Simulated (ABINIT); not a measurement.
# TlCl (Pm-3m) in ABINIT: convergence with pawecutdg

Aim: find how far pawecutdg must go before the results for TlCl settle, at PBE. This setting moves, with any that are tied to it; all else stays.

Program: ABINIT 10.8.3 (patched build). These are calculated values, not measurements. Logs are shortened: lines on timing, memory, paths and dates and some standing lists are left out, and cuts for length are marked. The log counts tension as positive stress, the text compression.

## 1. The crystal as given

The structure is cubic, space group Pm-3m (No. 221). Conventional cell: a = 3.834 Å, b = 3.834 Å, c = 3.834 Å, α = 90.00°, β = 90.00°, γ = 90.00°. Tl (site symmetry m-3m) has 8 Cl at 3.32 Å as nearest neighbours. Cl (site symmetry m-3m) has 8 Tl at 3.32 Å as nearest neighbours.

## 2. With pawecutdg 25.8

Input file run.abi:

```
pp_dirpath "./"
pseudos "Tl.GGA_PBE-JTH_sp.xml, Cl.GGA_PBE-JTH.xml"

acell 3*1.0 Angstrom
rprim
     3.8340000000     0.0000000000     0.0000000000
     0.0000000000     3.8340000000     0.0000000000
     0.0000000000     0.0000000000     3.8340000000
ntypat 2
znucl 81 17
natom 2
typat 1 2
xred
     0.0000000000     0.0000000000     0.0000000000
     0.5000000000     0.5000000000     0.5000000000

ecut 680.284656 eV
pawecutdg 25.8
pawxcdev 0

kptopt 1
ngkpt 7 7 7
nshiftk 1
shiftk 0.0 0.0 0.0

ixc 11

nband 9
occopt 4
tsmear 0.05 eV

nstep 100
tolvrs 1.0e-9

iomode 3
prtwf 0
prtden 0
prteig 0
prtebands 0
```

Potentials or basis: JTH PAW PBE v2.0 sp.

On the command line:

```sh
> abinit run.abi > log 2>&1
```

run.abo:

```text
.Version 10.8.3 of ABINIT
 Symmetries : space group Pm -3 m (#221); Bravais cP (primitive cubic)
================================================================================
 Values of the parameters that define the memory need of the present run
     intxc =       0    ionmov =       0      iscf =      17    lmnmax =       8
     lnmax =       4     mgfft =      36  mpssoang =       2    mqgrid =    3001
     natom =       2  nloc_mem =       2    nspden =       1   nspinor =       1
    nsppol =       1      nsym =      48    n1xccc =       1    ntypat =       2
    occopt =       4   xclevel =       2
       mpw =        2296          nfft =       46656          nkpt =          20
 PAW method is used; the additional fine FFT grid is defined by:
   mgfftf=        36    nfftf =     46656
================================================================================
================================================================================

--------------------------------------------------------------------------------
------------- Echo of variables that govern the present computation ------------
--------------------------------------------------------------------------------
 -outvars: echo values of preprocessed input variables --------
            acell      1.8897261259E+00  1.8897261259E+00  1.8897261259E+00 Bohr
              amu      2.04383300E+02  3.54527000E+01
             ecut      2.50000000E+01 Hartree
              ixc          11
         kptrlatt        7    0    0      0    7    0      0    0    7
          kptrlen      5.07164698E+01
            natom           2
            nband           9
            ngfft          36      36      36
          ngfftdg          36      36      36
             nkpt          20
            nstep         100
             nsym          48
           ntypat           2
           occopt           4
        pawecutdg      2.58000000E+01 Hartree
         pawxcdev           0
           prtden           0
        prtebands           0
           prteig           0
            prtwf           0
            rprim      3.8340000000E+00  0.0000000000E+00  0.0000000000E+00
                       0.0000000000E+00  3.8340000000E+00  0.0000000000E+00
                       0.0000000000E+00  0.0000000000E+00  3.8340000000E+00
          spgroup         221
           tolvrs      1.00000000E-09
           tsmear      1.83746611E-03 Hartree
            typat      1  2
           useylm           1
           xangst      0.0000000000E+00  0.0000000000E+00  0.0000000000E+00
                       1.9170000000E+00  1.9170000000E+00  1.9170000000E+00
            xcart      0.0000000000E+00  0.0000000000E+00  0.0000000000E+00
                       3.6226049834E+00  3.6226049834E+00  3.6226049834E+00
             xred      0.0000000000E+00  0.0000000000E+00  0.0000000000E+00
                       5.0000000000E-01  5.0000000000E-01  5.0000000000E-01
            znucl       81.00000   17.00000

================================================================================

 chkinp: Checking input parameters for consistency.

================================================================================
== DATASET  1 ==================================================================

--- !DatasetInfo
iteration_state: {dtset: 1, }
dimensions: {natom: 2, nkpt: 20, mband: 9, nsppol: 1, nspinor: 1, nspden: 1, mpw: 2296, }
cutoff_energies: {ecut:  25.0, pawecutdg:  25.8, }
electrons: {nelect:   1.00000000E+01, charge:   0.00000000E+00, occopt:   4.00000000E+00, tsmear:   1.83746611E-03, }
meta: {optdriver: 0, ionmov: 0, optcell: 0, iscf: 17, paral_kgb: 0, }
...

 Exchange-correlation functional for the present dataset will be:
  GGA: Perdew-Burke-Ernzerhof functional - ixc=11
  J.P.Perdew, K.Burke, M.Ernzerhof, PRL 77, 3865 (1996)

 Real(R)+Recip(G) space primitive vectors, cartesian coordinates (Bohr,Bohr^-1):
 R(1)=  7.2452100  0.0000000  0.0000000  G(1)=  0.1380222  0.0000000  0.0000000
 R(2)=  0.0000000  7.2452100  0.0000000  G(2)=  0.0000000  0.1380222  0.0000000
 R(3)=  0.0000000  0.0000000  7.2452100  G(3)=  0.0000000  0.0000000  0.1380222
 Unit cell volume ucvol=  3.8032330E+02 bohr^3
 Angles (23,13,12)=  9.00000000E+01  9.00000000E+01  9.00000000E+01 degrees

 Coarse grid specifications (used for wave-functions):

 getcut: wavevector=  0.0000  0.0000  0.0000  ngfft=  36  36  36
[... 82 lines left out ...]
cartesian_forces: # hartree/bohr
- [ -0.00000000E+00,  -0.00000000E+00,  -0.00000000E+00, ]
- [ -0.00000000E+00,  -0.00000000E+00,  -0.00000000E+00, ]
force_length_stats: {min:   0.00000000E+00, max:   0.00000000E+00, mean:   0.00000000E+00, }
...

 Integrated electronic density in atomic spheres:
 ------------------------------------------------
 Atom  Sphere_radius  Integrated_density
    1        2.90165          1.73029824
    2        1.80365          4.30193018

================================================================================

 ----iterations are completed or convergence reached----

 Mean square residual over all n,k,spin=   29.377E-07; max=  24.638E-05
 reduced coordinates (array xred) for    2 atoms
       0.000000000000      0.000000000000      0.000000000000
       0.500000000000      0.500000000000      0.500000000000
 rms dE/dt=  0.0000E+00; max dE/dt=  0.0000E+00; dE/dt below (all hartree)
    1       0.000000000000      0.000000000000      0.000000000000
    2       0.000000000000      0.000000000000      0.000000000000

 cartesian coordinates (angstrom) at end:
    1      0.00000000000000     0.00000000000000     0.00000000000000
    2      1.91700000000000     1.91700000000000     1.91700000000000

 cartesian forces (hartree/bohr) at end:
    1     -0.00000000000000    -0.00000000000000    -0.00000000000000
    2     -0.00000000000000    -0.00000000000000    -0.00000000000000
 frms,max,avg= 0.0000000E+00 0.0000000E+00   0.000E+00  0.000E+00  0.000E+00 h/b

 cartesian forces (eV/Angstrom) at end:
    1     -0.00000000000000    -0.00000000000000    -0.00000000000000
    2     -0.00000000000000    -0.00000000000000    -0.00000000000000
 frms,max,avg= 0.0000000E+00 0.0000000E+00   0.000E+00  0.000E+00  0.000E+00 e/A
 length scales=  1.889726125908  1.889726125908  1.889726125908 bohr
              =  1.000000000000  1.000000000000  1.000000000000 angstroms
 Fermi (or HOMO) energy (hartree) =  -0.50426   Average Vxc (hartree)=  -0.33168
 Eigenvalues (hartree) for nkpt=  20  k points:
 kpt#   1, nband=  9, wtk=  0.00292, kpt=  0.0000  0.0000  0.0000 (reduced coord)
  -1.05533   -0.71959   -0.60370   -0.60370   -0.60370   -0.26232   -0.26232   -0.26212
  -0.25146
      occupation numbers for kpt#   1
   2.00000    2.00000    2.00000    2.00000    2.00000    0.00000    0.00000    0.00000
   0.00000
 prteigrs : prtvol=0 or 1, do not print more k-points.

--- !EnergyTerms
iteration_state     : {dtset: 1, }
comment             : Components of total free energy in Hartree
kinetic             :  7.15940638790844E+00
hartree             :  3.56473118298384E+00
xc                  : -8.77376332402028E+00
Ewald energy        : -1.36810779440053E+01
psp_core            :  6.23952665349876E+00
local_psp           : -1.39468068946848E+01
PAW spherical_terms :  2.04507320231828E+00
internal            : -1.73929107360011E+01
'-kT*entropy'       :  3.02202807509363E-16
total_energy        : -1.73929107360011E+01
total_energy_eV     : -4.73285211979195E+02
...

--- !EnergyTermsDC
iteration_state     : {dtset: 1, }
comment             : '"Double-counting" decomposition of free energy'
band_energy         : -7.15859464659647E+00
Ewald energy        : -1.36810779440053E+01
psp_core            :  6.23952665349876E+00
xc_dc               : -6.00653411494120E+00
PAW spherical_terms :  3.21375350553831E+00
internal            : -1.73929265465059E+01
'-kT*entropy'       :  3.02202807509363E-16
total_energy_dc     : -1.73929265465059E+01
total_energy_dc_eV  : -4.73285642204949E+02
...

--- !EnergyTermsWithPAWCore
iteration_state     : {dtset: 1, }
comment             : 'Components of total free energy, including PAW core contributions'
Total energy        : -2.07075994682811E+04
Total energy DC     : -2.07075994840916E+04
Total energy (eV)   : -5.63482487358468E+05
Total energy DC (eV): -5.63482487788694E+05
...

 Cartesian components of stress tensor (hartree/bohr^3)
  sigma(1 1)= -4.41841711E-05  sigma(3 2)=  0.00000000E+00
  sigma(2 2)= -4.41841711E-05  sigma(3 1)=  0.00000000E+00
  sigma(3 3)= -4.41841711E-05  sigma(2 1)=  0.00000000E+00

-Cartesian components of stress tensor (GPa)         [Pressure=  1.2999E+00 GPa]
- sigma(1 1)= -1.29994319E+00  sigma(3 2)=  0.00000000E+00
- sigma(2 2)= -1.29994319E+00  sigma(3 1)=  0.00000000E+00
- sigma(3 3)= -1.29994319E+00  sigma(2 1)=  0.00000000E+00

== END DATASET(S) ==============================================================
================================================================================

 -outvars: echo values of variables after computation  --------
            acell      1.8897261259E+00  1.8897261259E+00  1.8897261259E+00 Bohr
           etotal     -1.7392926547E+01
            fcart     -0.0000000000E+00 -0.0000000000E+00 -0.0000000000E+00
                      -0.0000000000E+00 -0.0000000000E+00 -0.0000000000E+00
            rprim      3.8340000000E+00  0.0000000000E+00  0.0000000000E+00
                       0.0000000000E+00  3.8340000000E+00  0.0000000000E+00
                       0.0000000000E+00  0.0000000000E+00  3.8340000000E+00
           strten     -4.4184171124E-05 -4.4184171124E-05 -4.4184171124E-05
                       0.0000000000E+00  0.0000000000E+00  0.0000000000E+00
           xangst      0.0000000000E+00  0.0000000000E+00  0.0000000000E+00
                       1.9170000000E+00  1.9170000000E+00  1.9170000000E+00
             xred      0.0000000000E+00  0.0000000000E+00  0.0000000000E+00
                       5.0000000000E-01  5.0000000000E-01  5.0000000000E-01
 Calculation completed.
```

Run time: 12 s. Hardware: 1 thread of Arm Neoverse V1, shared host; peak memory 0.1 GiB.

What came out:

| Item | Value |
| --- | --- |
| Free energy | -473.2856 eV |
| Pressure | 1.3 GPa |
| Band gap on the k mesh | 2.52 eV, direct |
| Valence electrons inside the program's atomic spheres | Tl 1.73; Cl 4.30 |

## 3. With pawecutdg 30

run.abi, as its differences from that of step 2:

```diff
@@ -17,3 +17,3 @@
 ecut 680.284656 eV
-pawecutdg 25.8
+pawecutdg 30.0
 pawxcdev 0
```

Potentials or basis: JTH PAW PBE v2.0 sp.

On the command line:

```sh
> abinit run.abi > log 2>&1
```

It took 12 s on 1 thread of Arm Neoverse V1, shared host; peak memory 0.1 GiB.

It converged, with:

```yaml
Free_energy: -473.2825 eV
Pressure: 1.3 GPa
Band_gap_on_the_k_mesh: 2.52 eV, direct
Valence_electrons_inside_the_program's_atomic_spheres: Tl 1.73; Cl 4.30
```

## 4. With pawecutdg 37.5

run.abi, as its differences from that of step 3:

```diff
@@ -17,3 +17,3 @@
 ecut 680.284656 eV
-pawecutdg 30.0
+pawecutdg 37.5
 pawxcdev 0
```

On the command line:

```sh
> abinit run.abi > log 2>&1
```

Run time: 12 s. Hardware: 1 thread of Arm Neoverse V1, shared host; peak memory 0.1 GiB.

It converged, with:

| Quantity | Value |
| --- | --- |
| Free energy | -473.2830 eV |
| Pressure | 1.5 GPa |
| Band gap on the k mesh | 2.52 eV, direct |
| Valence electrons inside the program's atomic spheres | Tl 1.72; Cl 4.34 |

## 5. With pawecutdg 45

run.abi, as its differences from that of step 4:

```diff
@@ -17,3 +17,3 @@
 ecut 680.284656 eV
-pawecutdg 37.5
+pawecutdg 45.0
 pawxcdev 0
```

On the command line:

```sh
> abinit run.abi > log 2>&1
```

It took 12 s on 1 thread of Arm Neoverse V1, shared host; peak memory 0.1 GiB.

The run converged. Its results:

| Quantity | Value |
| --- | --- |
| Free energy | -473.2827 eV |
| Pressure | 1.1 GPa |
| Band gap on the k mesh | 2.52 eV, direct |
| Valence electrons inside the program's atomic spheres | Tl 1.73; Cl 4.34 |

## 6. With pawecutdg 55

run.abi, as its differences from that of step 5:

```diff
@@ -17,3 +17,3 @@
 ecut 680.284656 eV
-pawecutdg 45.0
+pawecutdg 55.0
 pawxcdev 0
```

Potentials or basis: JTH PAW PBE v2.0 sp.

On the command line:

```sh
> abinit run.abi > log 2>&1
```

Run time: 12 s. Hardware: 1 thread of Arm Neoverse V1, shared host; peak memory 0.11 GiB.

Results (log left out):

| Item | Value |
| --- | --- |
| Free energy | -473.2852 eV |
| Pressure | 1.2 GPa |
| Band gap on the k mesh | 2.52 eV, direct |
| Valence electrons inside the program's atomic spheres | Tl 1.73; Cl 4.35 |

## 7. With pawecutdg 67.5

run.abi, as its differences from that of step 6:

```diff
@@ -17,3 +17,3 @@
 ecut 680.284656 eV
-pawecutdg 55.0
+pawecutdg 67.5
 pawxcdev 0
```

On the command line:

```sh
> abinit run.abi > log 2>&1
```

Run time: 13 s. Hardware: 1 thread of Arm Neoverse V1, shared host; peak memory 0.12 GiB.

Results (log left out):

| Property | Result |
| --- | --- |
| Free energy | -473.2843 eV |
| Pressure | 1.2 GPa |
| Band gap on the k mesh | 2.52 eV, direct |
| Valence electrons inside the program's atomic spheres | Tl 1.73; Cl 4.33 |

## 8. With pawecutdg 82.5

run.abi, as its differences from that of step 7:

```diff
@@ -17,3 +17,3 @@
 ecut 680.284656 eV
-pawecutdg 67.5
+pawecutdg 82.5
 pawxcdev 0
```

On the command line:

```sh
> abinit run.abi > log 2>&1
```

Wall time 13 s (1 thread of Arm Neoverse V1, shared host); peak memory 0.14 GiB.

Results (log left out):

```yaml
Free_energy: -473.2847 eV
Pressure: 1.2 GPa
Band_gap_on_the_k_mesh: 2.52 eV, direct
Valence_electrons_inside_the_program's_atomic_spheres: Tl 1.73; Cl 4.34
```

## 9. Result

| pawecutdg | energy less the tightest run (meV/atom) | pressure (GPa) | SCF cycles | CPU time (s) | peak memory (GiB) |
| --- | --- | --- | --- | --- | --- |
| 25.8 | -0.49 | 1.30 | 10 | 12 | 0.1 |
| 30 | 1.06 | 1.27 | 10 | 12 | 0.1 |
| 37.5 | 0.81 | 1.46 | 10 | 12 | 0.1 |
| 45 | 1.00 | 1.11 | 10 | 12 | 0.1 |
| 55 | -0.26 | 1.18 | 10 | 12 | 0.11 |
| 67.5 | 0.18 | 1.17 | 10 | 13 | 0.12 |
| 82.5 | 0.00 | 1.19 | 10 | 13 | 0.14 |

Against the tightest run, the energy stays within 1 meV/atom from 37.5 on; the pressure stays within 0.1 GPa from 45 on. The tightest run that finished is the yardstick and may itself not be fully converged.

Caveats: spin-orbit coupling is left out, which as a rule narrows the gap of such compounds by several tenths of an eV; this set keeps more shells in the core, which shifts pressures and gaps; an odd mesh through Γ misses points on the zone boundary, where band edges often lie.
